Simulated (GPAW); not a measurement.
# ZnSe (Stilleite) (F-43m) in GPAW: notebook

One crystal, ZnSe (Stilleite), is run at these levels: PBE+D3(BJ), r2SCAN+D3(BJ); tasks: equation of state.

Program: GPAW 26.7.0. These are calculated values, not measurements. Logs are shortened: lines on timing, memory, paths and dates and some standing lists are left out, and cuts for length are marked. The log counts tension as positive stress, the text compression.

## 1. The crystal as given

The structure is cubic, space group F-43m (No. 216). The conventional cell has a = 5.668 Å, b = 5.668 Å, c = 5.668 Å, α = 90.00°, β = 90.00°, γ = 90.00°. Se (site symmetry -43m) is surrounded by 4 Zn at 2.45 Å. Zn (site symmetry -43m) has 4 Se at 2.45 Å as nearest neighbours.

## 2. Equation of state, PBE+D3(BJ)

run.py reads:

```python
from ase.calculators.mixing import SumCalculator
from ase.eos import EquationOfState
from ase.io import Trajectory, read
from ase.units import GPa
from dftd3.ase import DFTD3
from gpaw import GPAW, PW

atoms = read('ZnSe.xyz')

traj = Trajectory('eos.traj', 'w')
volumes, energies = [], []
for x in [0.94, 0.96, 0.98, 1.0, 1.02, 1.04, 1.06]:
    a = atoms.copy()
    a.set_cell(atoms.cell * x**(1 / 3), scale_atoms=True)
    calc = GPAW(mode=PW(600),
                xc='PBE',
                kpts={'size': (7, 7, 7), 'gamma': True},
                occupations={'name': 'fermi-dirac', 'width': 0.05},
                nbands=18,
                convergence={'density': 1e-05, 'energy': 1e-05},
                maxiter=150,
                txt=f'eos-{x:.2f}.txt')
    a.calc = SumCalculator([calc, DFTD3(method='pbe', damping='d3bj')])
    energies.append(a.get_potential_energy())
    volumes.append(a.get_volume())
    p = -a.get_stress()[:3].mean() / GPa
    calc.write(f'eos-{x:.2f}.gpw')
    traj.write(a)
    print(f'{x:.2f} {volumes[-1]:10.4f} A^3 {energies[-1]:14.6f} eV {p:9.3f} GPa', flush=True)

v0, e0, B = EquationOfState(volumes, energies, eos='birchmurnaghan').fit()
print(f'V0 = {v0:.4f} A^3, E0 = {e0:.6f} eV, B0 = {B / GPa:.2f} GPa')
```

ZnSe.xyz reads:

```xyz
2
Lattice="0.0000000000 2.8338000000 2.8338000000 2.8338000000 0.0000000000 2.8338000000 2.8338000000 2.8338000000 0.0000000000" Properties=species:S:1:pos:R:3 pbc="T T T"
Se     4.2507000000      4.2507000000      4.2507000000
Zn     0.0000000000      0.0000000000      0.0000000000
```

Potentials or basis: GPAW PAW data sets (gpaw-data 1.2.1), pw.

Launch:

```bash
$ OMP_NUM_THREADS=1 python run.py
```

The log of the run:

```text
__  _  _
 | _ |_)|_||  |
 |__||  | ||/\| - 26.7.0

Input parameters:
  mode=PW(ecut=600.0),
  convergence={'density': 1e-05, 'energy': 1e-05},
  kpts=MonkhorstPack(size=(7, 7, 7), gamma=True),
  maxiter=150,
  nbands=18,
  occupations=Occupations(name='fermi-dirac', width=0.05),
  xc=XC(name='PBE')

Diagonalizing LCAO Hamiltonian
Converting LCAO to pw mode

                    Se

       Zn

Atoms  # Å, Bohr magnetons
|   | symbol |        x |        y |        z |    initial magnetic moments |
|---|--------|----------|----------|----------|-----------------------------|
| 0 |     Se | 4.163927 | 4.163927 | 4.163927 | ( 0.0000,  0.0000,  0.0000) |
| 1 |     Zn | 0.000000 | 0.000000 | 0.000000 | ( 0.0000,  0.0000,  0.0000) |

Unit cell  # Å
| periodic |        x |        y |        z |  lengths |    angles |
|----------|----------|----------|----------|----------|-----------|
|      yes | 0.000000 | 2.775951 | 2.775951 | 3.925788 | 60.000000 |
|      yes | 2.775951 | 0.000000 | 2.775951 | 3.925788 | 60.000000 |
|      yes | 2.775951 | 2.775951 | 0.000000 | 3.925788 | 60.000000 |

Number of symmetries: 24
Symmetry operations  # r_c * U_cc + t_c -> r_c
|    | kind |            matrix            |
|----|------|------------------------------|
|  0 |  E   |  1, 0, 0,  0, 1, 0,  0, 0, 1 |
|  1 |  σ   |  1, 0, 0,  0, 0, 1,  0, 1, 0 |
|  2 |  σ   |  1, 0,-1,  0, 1,-1,  0, 0,-1 |
|  3 |  C3  |  1, 0,-1,  0, 0,-1,  0, 1,-1 |
|  4 |  C3  |  1,-1, 0,  0,-1, 1,  0,-1, 0 |
|  5 |  σ   |  1,-1, 0,  0,-1, 0,  0,-1, 1 |
|  6 |  σ   |  0, 1, 0,  1, 0, 0,  0, 0, 1 |
|  7 |  C3  |  0, 1, 0,  0, 0, 1,  1, 0, 0 |
|  8 |  C2  |  0, 1,-1,  1, 0,-1,  0, 0,-1 |
|  9 |  S4  |  0, 1,-1,  0, 0,-1,  1, 0,-1 |
| 10 |  C3  |  0, 0, 1,  1, 0, 0,  0, 1, 0 |
| 11 |  σ   |  0, 0, 1,  0, 1, 0,  1, 0, 0 |
| 12 |  S4  |  0, 0,-1,  1, 0,-1,  0, 1,-1 |
| 13 |  C3  |  0, 0,-1,  0, 1,-1,  1, 0,-1 |
| 14 |  S4  |  0,-1, 1,  1,-1, 0,  0,-1, 0 |
| 15 |  C2  |  0,-1, 1,  0,-1, 0,  1,-1, 0 |
| 16 |  C3  |  0,-1, 0,  1,-1, 0,  0,-1, 1 |
| 17 |  S4  |  0,-1, 0,  0,-1, 1,  1,-1, 0 |
| 18 |  S4  | -1, 1, 0, -1, 0, 1, -1, 0, 0 |
| 19 |  C3  | -1, 1, 0, -1, 0, 0, -1, 0, 1 |
| 20 |  C3  | -1, 0, 1, -1, 1, 0, -1, 0, 0 |
| 21 |  S4  | -1, 0, 1, -1, 0, 0, -1, 1, 0 |
| 22 |  σ   | -1, 0, 0, -1, 1, 0, -1, 0, 1 |
| 23 |  C2  | -1, 0, 0, -1, 0, 1, -1, 1, 0 |

BZ-sampling:
  Number of BZ points: 343
  Number of IBZ points: 20

  Monkhorst-Pack size: [7, 7, 7]
  Monkhorst-Pack shift: [0, 0, 0]

K-points  # in reciprocal-cell coordinates
|     |                                coordinates |     weight |
|-----|--------------------------------------------|------------|
|   0 | (  0.00000000,   0.00000000,   0.00000000) | 0.00291545 |
|   1 | (  0.14285714,   0.14285714,   0.00000000) | 0.01749271 |
|   2 | (  0.14285714,   0.14285714,   0.14285714) | 0.02332362 |
|   3 | (  0.28571429,   0.14285714,   0.14285714) | 0.03498542 |
|   4 | (  0.28571429,   0.28571429,   0.00000000) | 0.01749271 |
|   5 | (  0.28571429,   0.28571429,   0.14285714) | 0.06997085 |
|   6 | (  0.28571429,   0.28571429,   0.28571429) | 0.02332362 |
|   7 | (  0.42857143,  -0.28571429,  -0.28571429) | 0.03498542 |
|   8 | (  0.42857143,   0.28571429,  -0.42857143) | 0.13994169 |
|   9 | (  0.42857143,   0.28571429,  -0.28571429) | 0.06997085 |
| ... |                                            |            |
|  19 | (  0.42857143,   0.42857143,   0.42857143) | 0.02332362 |

Plane wave coefficients: 1442
Cutoff: 600.0 eV

Spin-components: 1 (collinear spins)
Bands:           18
Projectors:      11
Spin-degeneracy: 2
Datatype:        complex128

Parallelization:
  kpt:    1
  domain: 1
  band:   1

Density:
  Valence electrons: 18.0
  Components: 1
  Grid points: [24 24 24]
  Charge: 0.0  # |e|

Potential:
  Grid points: [24 24 24]

species:
  Se:
    name:    Selenium
    Z:       34.0
    valence: 6
    core:    28
    charge:  0.0  # [|e|]
    compensation charges:
      type: gauss
      rc: 0.27  # [Å]
      lmax: 2
    cutoffs:
      filter: 1.77  # [Å]
      core: 2.67  # [Å]
    projectors
    | kind |    occ | energy [eV] | rcut [Å] |
    |------|--------|-------------|----------|
    |   4s |  2.000 |     -17.277 |    0.847 |
    |   4p |  4.000 |      -6.512 |    1.005 |
    |    s |        |       9.935 |    0.847 |
    |    p |        |      20.699 |    1.005 |
    |    d |        |       0.000 |    0.847 |

    Using partial waves for Se as LCAO basis

  Zn:
    name:    Zinc
    Z:       30.0
    valence: 12
    core:    18
    charge:  0.0  # [|e|]
    compensation charges:
      type: gauss
      rc: 0.37  # [Å]
      lmax: 2
    cutoffs:
      filter: 2.14  # [Å]
      core: 2.28  # [Å]
    projectors
    | kind |    occ | energy [eV] | rcut [Å] |
    |------|--------|-------------|----------|
    |   4s |  2.000 |      -5.977 |    1.286 |
    |   4p |  0.000 |      -1.117 |    1.270 |
    |   3d | 10.000 |     -10.142 |    1.180 |
    |    s |        |      21.234 |    1.286 |
    |    p |        |      26.095 |    1.270 |
    |    d |        |      17.070 |    1.180 |

    Using partial waves for Zn as LCAO basis

Reference energy: -114964.858784  # eV

eigensolver:
  PPCG
  Converge bands: occupied
  niter=2

density mixing:
  MSR1-Mixer
  Pratt-step length: 0.05
  Maximum mixing coefficient: 0.75
  Old densities: 10
  SVD Regularization: 0.005
  Good broyden scale: 1.0
  Trust region scale: 1.0
  Backstep threshold: 4.0
  History deletion threshold: 6.0
  Fourier metric: weight=20.0, sigma=0.015

occupation numbers:
  Fermi-Dirac:
    width: 0.0500  # eV

poisson solver:
  ecut: 4800.0  # eV

xc functional:
  name: PBE with 2 nearest neighbor stencil

convergence criteria:
- Maximum integral of absolute [dens]ity change: 1e-05 electrons / valence electron
- Maximum [total energy] change in last 3 cyles: 1e-05 eV / valence electron
- Maximum integral of absolute [eigenst]ate change: 4e-08 eV^2 / valence electron
maximum number of iterations: 150

SCF iterations
|iter     | |      energy | eigst |  dens |
|---------|-|-------------|-------|-------|
|iter:   1| |   -6.261704 | -0.22 |       |
|iter:   2| |   -6.204562 | -2.18 | -1.24 |
|iter:   3| |   -6.023985 | -1.68 | -1.29 |
|iter:   4| |   -6.024742 | -2.66 | -1.83 |
|iter:   5| |   -6.026033 | -3.73 | -2.32 |
|iter:   6| |   -6.026050 | -4.46 | -3.03 |
|iter:   7| |   -6.026074c| -5.38 | -3.54 |
|iter:   8| |   -6.026079c| -6.00 | -3.94 |
|iter:   9| |   -6.026079c| -7.54c| -5.15c|

Converged in 9 steps
Energy contributions relative to reference atoms: (reference = -114964.858784)

Energy contributions:
  Kinetic:          17.197031
  Coulomb:         -14.358777
  Zero:             -0.044217
  External:          0.000000
  Xc:               -8.820116
  Entropy:          -0.000000
  Spinorbit:         0.000000
  ----------------------------
  Free energy:      -6.026079
  Extrapolated:     -6.026079

dipole moment: (-6.806502, -6.806502, -6.806502)  # |e|*Ang

Fermi level: 5.371
Eigenvalues  # (at kpt = [0.000, 0.000, 0.000])
| band index |      eig [eV] | occ [0-2] |
|------------|---------------|-----------|
|          0 |        -9.097 |     2.000 |
|          1 |        -2.194 |     2.000 |
|          2 |        -2.194 |     2.000 |
|          3 |        -2.194 |     2.000 |
|          4 |        -1.772 |     2.000 |
|          5 |        -1.772 |     2.000 |
[... 10 lines left out ...]
|         16 |        17.777 |     0.000 |
|         17 |        17.777 |     0.000 |

Gap: 1.552 eV
Transition (v -> c):
  (s=0, k=0, n=8, [0.00, 0.00, 0.00]) -> (s=0, k=0, n=9, [0.00, 0.00, 0.00])
No difference between direct/indirect transitions

Stress tensor  # eV/Ang^3
|         x |         y |         z |
|-----------|-----------|-----------|
| -0.042514 |  0.000000 | -0.000000 |
|  0.000000 | -0.042514 |  0.000000 |
| -0.000000 |  0.000000 | -0.042514 |

# Writing to eos-0.94.gpw (mode='')
```

Run time: 1.9 min. Hardware: 1 thread of Intel Xeon at 2.70GHz, shared host; peak memory 0.26 GiB.

What came out:

| Item | Value |
| --- | --- |
| Equilibrium volume | 22.61 Å³/atom |
| Bulk modulus | 64 GPa |
| Pressure derivative of the bulk modulus | 4.5 |

Energy against volume, from the lowest point:
```tsv
volume (Å³/atom)	energy (meV/atom)
21.391	14.30
21.846	5.28
22.301	0.66
22.757	0.00
23.212	2.85
23.667	8.86
24.122	17.70
```

## 3. Equation of state, r2SCAN+D3(BJ)

run.py: that of step 2 with these lines changed.

```diff
@@ -15,3 +15,3 @@
     calc = GPAW(mode=PW(600),
-                xc='PBE',
+                xc='MGGA_X_R2SCAN+MGGA_C_R2SCAN',
                 kpts={'size': (7, 7, 7), 'gamma': True},
@@ -22,3 +22,3 @@
                 txt=f'eos-{x:.2f}.txt')
-    a.calc = SumCalculator([calc, DFTD3(method='pbe', damping='d3bj')])
+    a.calc = SumCalculator([calc, DFTD3(method='r2scan', damping='d3bj')])
     energies.append(a.get_potential_energy())
```

ZnSe.xyz is that of step 2.

Potentials or basis: GPAW PAW data sets (gpaw-data 1.2.1), pw.

Launch:

```bash
$ OMP_NUM_THREADS=1 python run.py
```

Wall time 7.2 min (1 thread of Intel Xeon at 2.70GHz, shared host); peak memory 0.79 GiB.

Results (log left out):

```
Equilibrium volume : 22.25 Å³/atom (rough: see the caveat)
Bulk modulus       : 68 GPa (rough)
```

Energy against volume, from the lowest point:
| volume (Å³/atom) | energy (meV/atom) |
| --- | --- |
| 21.391 | 7.65 |
| 21.846 | 1.62 |
| 22.301 | 0.00 |
| 22.757 | 2.32 |
| 23.212 | 8.14 |
| 23.667 | 17.10 |
| 24.122 | 28.87 |

Caveat: the PAW data sets were made with another functional, which shifts forces and pressure a little.
